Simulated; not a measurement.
## GaAs: moving As off its site

GaAs, F-43m, a = 5.745 Å. The program: PBE, PAW, 420 eV, Γ-centred 6×6×6 mesh on 8 atoms, Gaussian smearing 0.03 eV; no spin polarisation.

```
Ga As
1.0
     5.74538    0.00000    0.00000
     0.00000   -5.74538    0.00000
     0.00000    0.00000   -5.74538
Ga As
4 4
Direct
  0.00000 0.00000 0.00000
  0.50000 0.50000 0.00000
  0.50000 0.00000 0.50000
  0.00000 0.50000 0.50000
  0.75000 0.75000 0.75000
  0.25000 0.25000 0.75000
  0.25000 0.75000 0.25000
  0.75000 0.25000 0.25000
```

Atom 5 (As) moves by x along the unit vector (0.000, 0.000, 1.000), with its periodic images; all else is held. y is the free energy of the cell over the start, F the force along the path summed over the moved atoms. Symmetry makes y even in x.

```
 x (Å) y (meV) F (eV/Å)
-0.200        ?         ?
-0.120     70.2      1.17
-0.040      7.8      0.39
 0.000      0.0      0.00
 0.080     31.3     -0.78
 0.140     95.4     -1.36
 0.160    124.4     -1.55
 0.180    157.2     -1.73
```

Q: Fit y = c2 x² + c4 x⁴ to the energies of the other rows, give the force constant, and predict energy and force of the missing row.

A: Least squares on the rows shown. y = 4893.2 x² − 1288.4 x⁴. The force constant is 2 c2 = 9.79 eV/Å² (for all images moving together, not for a lone atom). The force −dy/dx at the missing row is 1.92 eV/Å (computed 1.92). At x = -0.200 the fit asked for gives 193.7 meV. The run gave 193.7 meV, the same to the digits shown.

Cost: 8 runs of about 4.9 core-minutes in all, on Intel Xeon Platinum 8375C (Ice Lake) (shared hosts).

The As site is a minimum along this path, and the well is almost harmonic: the quartic term is only a small correction even at the largest displacement. Moving As along a cube axis shortens two of its Ga–As bonds and lengthens the other two, so the restoring force draws on both the stretching and the bending stiffness of the directional, partly ionic sp³ bonds. The tetrahedral site allows a cubic anharmonic term, but it vanishes along this axis. It would appear for displacement along a bond, where pushing towards a neighbour and pulling away are inequivalent. The negative quartic coefficient means slight softening, which probably reflects a near balance between the steep repulsion of the compressed bonds and the weakening of the stretched ones. The same site symmetry makes the harmonic force constant isotropic, so it carries over to other directions, whereas the quartic coefficient does not. The curvature does not give a single phonon frequency, because this displacement pattern mixes zone-centre and zone-boundary modes.
